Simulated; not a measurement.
# NdTe (Fm-3m): single point with r2SCAN

Aim: the single point of NdTe with r2SCAN.

Program: an electronic-structure code. These are calculated values, not measurements. Logs are shortened: lines on timing, memory, paths and dates and some standing lists are left out, and cuts for length are marked.

## 1. The cell of the first run

The structure is cubic, space group Fm-3m (No. 225). Conventional cell: a = 6.262 Å, b = 6.262 Å, c = 6.262 Å, α = 90.00°, β = 90.00°, γ = 90.00°. Nd (site symmetry m-3m) is surrounded by 6 Te at 3.13 Å. Te (site symmetry m-3m) is surrounded by 6 Nd at 3.13 Å.

## 2. Single point, r2SCAN, collinear spin, antiferromagnetic start (another cell of the same crystal, with 4 atoms)

The input, input.yaml:

```yaml
crystal:
  lattice:
    - [3.131, 3.131, 6.262]
    - [3.131, -3.131, 0.0]
    - [3.131, 3.131, 0.0]
  atoms:
    - { symbol: Nd, position: [0.0, 0.0, 0.0], spin: 3.0 }
    - { symbol: Nd, position: [0.5, 0.5, 0.0], spin: -3.0 }
    - { symbol: Te, position: [0.5, 0.0, 0.5] }
    - { symbol: Te, position: [0.0, 0.5, 0.5] }
hamiltonian:
  xc: r2scan
  pseudopotentials: { kind: paw }
magnetization:
  spin_polarized: true
kpoints:
  mp_grid: { grid: [6, 6, 6] }
scf:
  occupations: { method: fermi_dirac, width: 0.05 }
output:
  forces: true
  stress: true
  eigenvalues: true
```

Potentials or basis: built-in PAW.

The run is started by

```sh
dft run input.yaml --threads 2 --pin off --max-ram 5632MiB --backend cpu --events-out ev --progress --plain --runs-dir out
```

What it wrote:

```text
Warning: where an SCF of this run starts from atoms to list the orders of its open shells, Nd (site 0, from 0) starts with 3.13 μB on its 4f shell, in the place of the 3.00 μB that the deck gives it: an open f shell starts with all that it can hold by Hund's first rule. To start from spheres of the given moment, type scf.initial_density.shell_occupations: []
Warning: where an SCF of this run starts from atoms to list the orders of its open shells, Nd (site 1, from 0) starts with -3.13 μB on its 4f shell, in the place of the -3.00 μB that the deck gives it: an open f shell starts with all that it can hold by Hund's first rule. To start from spheres of the given moment, type scf.initial_density.shell_occupations: []
Warning: RAYON_NUM_THREADS=2 ignored (pool sized by the plan → 2); use --threads N
band count auto-derived: 46 (N_el = 60.0; filled up to band 30; 40 by the electrons, moments and atoms)
Engine: dft, x86_64-unknown-linux-gnu
Pseudopotentials: kind: paw
Pseudopotential: Nd, paw, valence charge 14, recommended cutoff 500 eV (meta_gga), Nd.paw
Pseudopotential: Te, paw, valence charge 16, recommended cutoff 500 eV (meta_gga), Te.paw
Functional definition: r2SCAN
  parameter k0 = 0.174
  parameter k1 = 0.065
  parameter a1 = 4.9479
  exchange = r2scan_x(k0 = k0, k1 = k1, a1 = a1)
  correlation = r2scan_c
Crystal: 4 atoms, lattice volume = 122.775 Å³
Basis set: ecut = 500 eV, 3059 PW (Γ), exchange–correlation on 240×144×144 points (64 copies of the dense FFT grid, shifted against one another)
Bands: 46, of which v1, the nominal top of the filled ones, is band 30 counted from 1 (29 counted from 0)
Symmetry: 16 space group operations
Space group: P4/mmm (ITA 123), of the structure as read, at distance tolerance 5.0e-5 Å
Magnetic group: BNS 123.350 (UNI 1010), of the structure as read, at distance tolerance 5.0e-5 Å
k-points: 40 of 216
Non-local potential: Nd, projectors of the file, l = 0: 3, l = 1: 2, l = 2: 2, l = 3: 3
Non-local potential: Te, projectors of the file, l = 0: 2, l = 1: 2, l = 2: 2, l = 3: 2
PAW form: soft (Blöchl's): semilocal exchange-correlation on the pseudo side does not see the compensation charge
PAW frozen core: Nd, regenerated for the run's functional (the file was generated under x = pbe(κ = 0.804, μ = 0.2195149727645171), c = pbe(β = 0.06672455060314922))
PAW frozen core: Te, regenerated for the run's functional (the file was generated under x = pbe(κ = 0.804, μ = 0.2195149727645171), c = pbe(β = 0.06672455060314922))
PAW one-centre angular grid: Nd, 2702 points (default); XC on 224 Gauss nodes
PAW one-centre angular grid: Te, 590 points (default); XC on 160 Gauss nodes
Initial density: superposition of atomic densities (chi_scale 0.1, normalization cell, long waves kept (reshape's long-wave potential 0.00 eV rms))
Starting moments: Σ|m| = 6 μB on 2 of 4 sites
Starting magnetic order: antiferromagnet; a translation exchanges its spin sublattices: spin-degenerate at every k-point
Initial wavefunctions: pseudopotential atomic-orbital guess
Functional: x = r2scan, c = r2scan; τ floored in thin density (d = 2e-4 eV/Å³)
SCF iter   1: F=—  HF=-28682.761426 eV  |F-HF|=—  |Δ(HF+E_count)|=         —  Δρ=5.41e-2 (↑5.41e-2 ↓5.41e-2)  dr2=5.90e0  dr2_τ=2.15e-2  dr2_m=2.63e0  M=0.000 μB ∫|m|=7.137 μB  β_m=0.30  ethr=3.10e-3  ⟨swp⟩=5.2  Hψ=6326  notcnv=0  defer=86
Mixer restart at iter 1: flushing history
preconditioner: auto → Kerker (q_TF=auto, 2.421 Å⁻¹)  [metal: Δε(μ)=0.004 eV  Ē_g=5.610 eV  σ=0.050 eV  W_gap=0.02  n_scr=28 (ndim 8)  ℏωp=16.4 eV  f_vac=0.000  D(μ)=42.66/eV (n_scr^D=1054)]
spin=Collinear: Kerker preconditioning applied to the charge; magnetization (m = ρ↑ − ρ↓) channel mixes plain (no charge-response kernel on spin).
SCF iter   2: F=—  HF=-28683.855043 eV  |F-HF|=—  |Δ(HF+E_count)|=         —  Δρ=3.97e-2 (↑3.97e-2 ↓3.97e-2)  dr2=3.02e0  dr2_τ=7.54e-2  dr2_m=1.36e0  M=0.000 μB ∫|m|=7.154 μB  β_m=0.30  ethr=3.10e-3  ⟨swp⟩=3.3  Hψ=3412  notcnv=0  defer=159
[... 57 lines left out ...]
iter 1 solved again at ethr=2.45e-11 eV; its pass at ethr=3.10e-3 eV (dr2=1.47e-8 eV) is discarded
SCF iter   1: F=-28687.676658 eV  HF=-28687.676658 eV  |F-HF|=1.43e-8  |Δ(HF+E_count)|=         —  Δρ=2.11e-6 (↑2.11e-6 ↓2.08e-6)  dr2=1.49e-8  dr2_τ=1.87e-11  dr2_m=2.49e-9  M=0.000 μB ∫|m|=7.480 μB  β_m=0.30  ethr=2.45e-11  ⟨swp⟩=3.7  Hψ=20807  notcnv=0  defer=13
preconditioner: auto → Kerker (q_TF=auto, 2.421 Å⁻¹)  [metal: Δε(μ)=0.022 eV  Ē_g=11.772 eV  σ=0.050 eV  W_gap=0.11  n_scr=28 (ndim 8)  ℏωp=20.1 eV  f_vac=0.000  D(μ)=6.81/eV (n_scr^D=58)]
spin=Collinear: Kerker preconditioning applied to the charge; magnetization (m = ρ↑ − ρ↓) channel mixes plain (no charge-response kernel on spin).
[... 49 lines left out ...]
the translation (0.5, 0.5, 0) carries every atom to within crystal.symmetry.tolerance of an atom of its element with the starting moment reversed, but both spin channels are solved: the run starts from a saved state that isn't shown to keep it, or this solve from the single point that its walk made first
iter 1 solved again at ethr=1.14e-10 eV; its pass at ethr=3.10e-3 eV (dr2=6.84e-8 eV) is discarded
SCF iter   1: F=-28687.728358 eV  HF=-28687.728358 eV  |F-HF|=1.90e-8  |Δ(HF+E_count)|=         —  Δρ=6.27e-6 (↑4.63e-6 ↓6.27e-6)  dr2=6.85e-8  dr2_τ=1.60e-9  dr2_m=2.15e-8  M=-0.001 μB ∫|m|=7.465 μB  β_m=1.20  ethr=1.14e-10  ⟨swp⟩=5.4  Hψ=42322  notcnv=0  defer=86
preconditioner: auto → Kerker (q_TF=auto, 2.421 Å⁻¹)  [metal: Δε(μ)=0.001 eV  Ē_g=11.775 eV  σ=0.050 eV  W_gap=0.00  n_scr=28 (ndim 8)  ℏωp=20.1 eV  f_vac=0.000  D(μ)=5.79/eV (n_scr^D=48)]
spin=Collinear: Kerker preconditioning applied to the charge; magnetization (m = ρ↑ − ρ↓) channel mixes plain (no charge-response kernel on spin).
SCF iter   2: F=-28687.728357 eV  HF=-28687.728358 eV  |F-HF|=1.13e-6  |Δ(HF+E_count)|=   6.95e-8  Δρ=2.12e-5 (↑1.97e-5 ↓2.12e-5)  dr2=1.19e-6  dr2_τ=1.65e-9  dr2_m=2.70e-7  M=-0.001 μB ∫|m|=7.465 μB  β_m=1.20  ethr=1.14e-10  ⟨swp⟩=11.0  Hψ=51015  notcnv=0  κ⁻¹=1.0e0(r=1)
SCF iter   3: F=-28687.728358 eV  HF=-28687.728358 eV  |F-HF|=4.62e-9  |Δ(HF+E_count)|=   2.06e-8  Δρ=2.36e-6 (↑1.57e-6 ↓2.36e-6)  dr2=9.12e-9  dr2_τ=9.99e-11  dr2_m=8.31e-10  M=-0.001 μB ∫|m|=7.465 μB  ethr=1.14e-10  ⟨swp⟩=2.1  Hψ=30517  notcnv=0
SCF 7 converged in 3 iterations: F = -28687.728358 eV  dr2 = 9.12e-9
the translation (0.5, 0.5, 0) carries every atom to within crystal.symmetry.tolerance of an atom of its element with the starting moment reversed, but both spin channels are solved: the run starts from a saved state that isn't shown to keep it, or this solve from the single point that its walk made first
iter 1 solved again at ethr=3.29e-12 eV; its pass at ethr=1.67e-6 eV (dr2=1.97e-9 eV) is discarded
SCF iter   1: F=-28687.676658 eV  HF=-28687.676658 eV  |F-HF|=1.15e-9  |Δ(HF+E_count)|=         —  Δρ=5.94e-7 (↑5.90e-7 ↓5.94e-7)  dr2=1.26e-9  dr2_τ=1.31e-12  dr2_m=2.04e-10  M=0.000 μB ∫|m|=7.480 μB  ethr=3.29e-12  ⟨swp⟩=1.2  Hψ=83990  notcnv=0
spin=Collinear: Kerker preconditioning applied to the charge; magnetization (m = ρ↑ − ρ↓) channel mixes plain (no charge-response kernel on spin).
SCF iter   2: F=-28687.680565 eV  HF=-28687.690321 eV  |F-HF|=9.76e-3  |Δ(HF+E_count)|=   1.37e-2  Δρ=2.26e-3 (↑2.26e-3 ↓7.03e-4)  dr2=9.39e-3  dr2_τ=2.05e-5  dr2_m=1.46e-3  M=0.026 μB ∫|m|=7.492 μB  ethr=1.67e-6  ⟨swp⟩=1.1  Hψ=32164  notcnv=0
SCF iter   3: F=-28687.696982 eV  HF=-28687.698428 eV  |F-HF|=1.45e-3  |Δ(HF+E_count)|=   8.11e-3  Δρ=8.76e-4 (↑8.76e-4 ↓7.09e-4)  dr2=1.67e-3  dr2_τ=3.30e-6  dr2_m=3.61e-4  M=-0.025 μB ∫|m|=7.460 μB  ethr=1.67e-6  ⟨swp⟩=1.4  Hψ=24936  notcnv=0
SCF iter   4: F=-28687.702950 eV  HF=-28687.704113 eV  |F-HF|=1.16e-3  |Δ(HF+E_count)|=   5.69e-3  Δρ=7.07e-4 (↑5.88e-4 ↓7.07e-4)  dr2=1.40e-3  dr2_τ=3.64e-6  dr2_m=2.62e-4  M=-0.014 μB ∫|m|=7.455 μB  ethr=1.67e-6  ⟨swp⟩=1.8  Hψ=24776  notcnv=0
WARN: an SCF from ferromagnetic starting moments (-3.38, -3.38, 0.00, 0.00 Bohr magnetons, atom by atom) was not made, by what the run has read of turns of its moments that order reads lower: the deck asks for what bars it, or types moments that do (magnetization.spin_polarized, in the input reference, names some of the keys), or the run goes by scf.lower_state_search: light, the default, which as a rule tries one only behind a close that has lost an order of both signs, or on which an open d or half-filled 4f shell of a PAW file has lost a moment that was set nearer to Hund's than to what is left; or, under a Hubbard U, one that names an f shell that the input leaves bare beside given moments, or a larger moment for a shell of low spin that is given one. standard, with a start from the atoms, tries one behind each close (in a relaxation, ahead of its steps or at their end). To set out from that order, type those moments (crystal.atoms[].spin; where shells were raised to Hund's moment, beside crystal.symmetry.detect: false) under scf.lower_state_search: light. The bands of the close that named these starting moments, or of the one ahead of a search that led to it (under cold or Methfessel-Paxton smearing those of the Gaussian ahead of it) read a cost of -29.22 meV for the turn to them, carried on from a small turn
SCF converged after 3 iterations
Stability not told: the SCF's own minimisation came to no verdict on its close; the lowest value that the minimisation read is 1.9e-3 (residual 1.3e-2): no lower mode is shown, and none is ruled out
Magnetization: -0.0007 μB (29.9996 up, 30.0004 down)
Absolute magnetization: 7.4623 μB (∫|ρ↑−ρ↓|, with the PAW one-centre terms)
Spin contamination: 3.5745 ħ² per cell (⟨S²⟩ above its minimum at these occupations)
Per-site moments (μB) at R_I (Å): [(3.536413500782817, 1.2915375), (-3.536525807770164, 1.2915375), (0.016079998389516487, 1.2915375), (-0.016186361396739537, 1.2915375)]
Free energy (F): -28687.728358 eV
Harris-Foulkes:  -28687.728358 eV  (|F-HF|=4.62e-9)
Internal energy: -28687.681943 eV  (E = F + TS)
E sigma→0 (E₀):  -28687.705150 eV
Entropy (-TS):   -0.046415 eV (-11.604 meV/atom)
Fermi energy:    12.567459 eV
--- Per-component energies (eV) ---
  E_band       = -488.565197
  E_kinetic    = 1070.026231
  E_local      = -3847.484134  (includes V_loc(G=0)·N_el)
  E_nonlocal   = -493.448831
  E_hartree    = 2170.733070
  E_xc         = -660.833354
  E_vxc        = -756.402452  (∫ρ·V_xc dr)
  E_paw        = -21039.451433  (= ΣΔE_a)
  E_vpaw       = -843.397909  (= ΣTr[D̂ρ^β])
  E_aug_tail   = -0.000080  (compensation charges beyond the density's cutoff)
  E_vtau       = 40.677887  (kinetic-family band-sum trace: ∫τ·v_τ [+ j·A + Jᵃ·Aᵃ] dr)
  E_ewald      = -5888.075261
  E_core_change = 0.851849  (= ΣΔE_core)
  E_smearing   = -0.046415  (= −TS)
  E_closure    = 0.000000  (closes the sum)
  Σ components = -28687.728358   (vs F -28687.728358, Δ=0.00e0)
--- Forces (eV/Å), atoms counted from 1 ---
  atom   1  Nd     0.00000000     0.00000000     0.00000000
  atom   2  Nd     0.00000000     0.00000000     0.00000000
  atom   3  Te     0.00000000     0.00000000     0.00000000
  atom   4  Te     0.00000000     0.00000000     0.00000000
  max |Σ_I F_I| component: 0.00e0 eV/Å
--- Stress (GPa, compression-positive) ---
        6.962396      -0.003551      -0.005461
       -0.003356       6.689291       0.000229
       -0.005105      -0.000009       6.920097
  P = ⅓ Tr σ = 6.8573 GPa (68.573 kbar)
--- Band table (eV; the first three rows and the last of 224) ---
  k-point 0 ↑: bands = ["-26.0396", "-25.6875", "-25.6864", "-25.6822", "-25.6639", "-25.6619", "-25.6603", "-25.6593", "-25.6576", "-25.6567", "-25.6556", "-24.2115", "-7.0158", "-6.9491", "-6.9443", "-5.7145", "-5.6354", "-5.6334", "-0.4341", "0.0934", "8.5032", "9.6425", "9.7081", "10.2058", "10.2285", "10.3054", "11.3325", "11.9118", "11.9985", "12.2800", "12.8897", "13.1701", "13.1729", "13.2298", "13.8930", "13.9354", "14.6088", "14.6852", "14.8528", "15.1626", "15.1833", "15.6503", "15.7983", "16.0137", "16.1998", "16.5429"]
  k-point 1 ↑: bands = ["-26.0314", "-25.6877", "-25.6866", "-25.6825", "-25.6690", "-25.6618", "-25.6602", "-25.6591", "-25.6577", "-25.6568", "-25.6554", "-24.2121", "-7.0189", "-7.0046", "-6.9323", "-5.7307", "-5.7079", "-5.6227", "-0.1315", "0.2802", "8.2520", "8.9929", "9.1674", "9.3349", "9.6734", "9.6916", "11.8579", "11.9278", "12.0299", "12.1820", "12.6547", "13.4865", "13.6104", "13.6275", "14.5352", "14.6327", "14.7088", "15.0491", "15.1308", "15.6022", "15.6964", "15.8471", "16.2900", "16.3156", "16.4770", "16.5895"]
  k-point 2 ↑: bands = ["-26.0141", "-25.6881", "-25.6869", "-25.6829", "-25.6803", "-25.6617", "-25.6599", "-25.6588", "-25.6580", "-25.6570", "-25.6550", "-24.2130", "-7.1288", "-7.0317", "-6.9090", "-5.8339", "-5.7314", "-5.5960", "0.5086", "0.6656", "7.3542", "7.6162", "8.6185", "8.7887", "8.9149", "8.9256", "11.8653", "11.8983", "11.9535", "12.5072", "13.5500", "14.0309", "14.4032", "14.6301", "14.6716", "14.7255", "14.9389", "15.5168", "15.7122", "15.7282", "15.9064", "15.9960", "16.1595", "16.5680", "16.6912", "16.7684"]
  k-point 111 ↓: bands = ["-26.0549", "-25.7021", "-25.6858", "-25.6848", "-25.6621", "-25.6599", "-25.6591", "-25.6577", "-25.6563", "-25.6536", "-25.6265", "-24.1892", "-7.0789", "-7.0742", "-6.9772", "-5.7833", "-5.7811", "-5.6979", "0.0812", "0.1061", "8.4958", "8.4993", "9.6048", "9.6776", "9.7039", "9.7558", "11.3612", "11.3649", "11.9286", "11.9956", "12.0765", "12.6133", "14.5300", "14.6913", "14.7240", "14.8971", "15.2120", "15.6330", "15.8101", "15.8326", "15.8788", "16.2753", "16.3574", "16.4170", "16.6320", "16.7540"]
```

It took 22 min on 2 threads of AMD EPYC 9R45 (Zen 5), shared host; peak memory 3.6 GiB.

What came out:

- Free energy: -28687.7284 eV
- Pressure: 6.9 GPa
- Band gap on the k mesh: none (metal or under the smearing width)
- Net moment: 0.00 μB per cell
- Absolute moment: 7.46 μB per cell
- Site moments: Nd +3.54, -3.54; Te +0.02, -0.02 μB

Stress tensor (GPa, compression positive):
```
 6.96  0.00 -0.01
 0.00  6.69  0.00
-0.01  0.00  6.92
```

Levels at points of the mesh, in eV from the Fermi level:
Spin up:
```csv
k point,band 26,band 27,band 28,band 29,band 30,band 31,band 32,band 33,band 34,band 35
"(0.00, 0.00, 0.00)",-2.26,-1.23,-0.66,-0.57,-0.29,0.32,0.60,0.61,0.66,1.33
"(0.00, 0.00, -0.50)",-3.90,-0.70,-0.67,-0.63,-0.07,1.56,1.85,1.90,2.56,2.76
"(0.00, -0.50, 0.00)",-3.51,-0.75,-0.70,-0.66,-0.08,1.68,1.75,1.83,1.93,2.10
"(0.00, -0.50, -0.50)",-3.71,-0.72,-0.66,-0.62,-0.05,1.23,1.29,1.37,1.66,1.97
"(-0.50, 0.00, 0.00)",-2.72,-0.77,-0.75,-0.66,-0.44,-0.14,0.16,1.58,1.88,1.95
"(-0.50, 0.00, -0.50)",-3.51,-0.71,-0.63,-0.62,-0.09,1.61,1.69,1.77,1.85,1.95
"(-0.50, -0.50, 0.00)",-3.90,-0.73,-0.71,-0.68,-0.08,1.84,1.92,2.03,2.42,2.48
"(-0.50, -0.50, -0.50)",-2.81,-1.21,-1.20,-0.64,-0.57,-0.49,0.04,1.96,2.13,2.16
```
Spin down:
| k point | band 27 | band 28 | band 29 | band 30 | band 31 | band 32 | band 33 | band 34 |
| --- | --- | --- | --- | --- | --- | --- | --- | --- |
| (0.00, 0.00, 0.00) | -1.24 | -0.66 | -0.56 | -0.30 | 0.32 | 0.60 | 0.60 | 0.66 |
| (0.00, 0.00, -0.50) | -0.73 | -0.71 | -0.68 | -0.08 | 1.84 | 1.91 | 2.03 | 2.43 |
| (0.00, -0.50, 0.00) | -0.71 | -0.63 | -0.62 | -0.09 | 1.61 | 1.69 | 1.77 | 1.85 |
| (0.00, -0.50, -0.50) | -0.72 | -0.66 | -0.62 | -0.06 | 1.23 | 1.29 | 1.37 | 1.67 |
| (-0.50, 0.00, 0.00) | -0.76 | -0.75 | -0.66 | -0.45 | -0.15 | 0.16 | 1.58 | 1.88 |
| (-0.50, 0.00, -0.50) | -0.75 | -0.70 | -0.66 | -0.08 | 1.68 | 1.75 | 1.83 | 1.93 |
| (-0.50, -0.50, 0.00) | -0.70 | -0.67 | -0.64 | -0.07 | 1.56 | 1.84 | 1.90 | 2.57 |
| (-0.50, -0.50, -0.50) | -1.21 | -1.20 | -0.64 | -0.57 | -0.49 | 0.05 | 1.96 | 2.12 |

Caveat: the magnetic or orbital state may not be the lowest; spin-orbit coupling is left out, which moves the levels of the heavy elements; without U or exact exchange the f levels are misplaced, which can close gaps and shift moments and volumes; the PAW data sets come from PBE, with cores solved anew for the run's functional, which leaves a small shift of forces and pressure. The state reached can hang on the start; a lower one may exist.
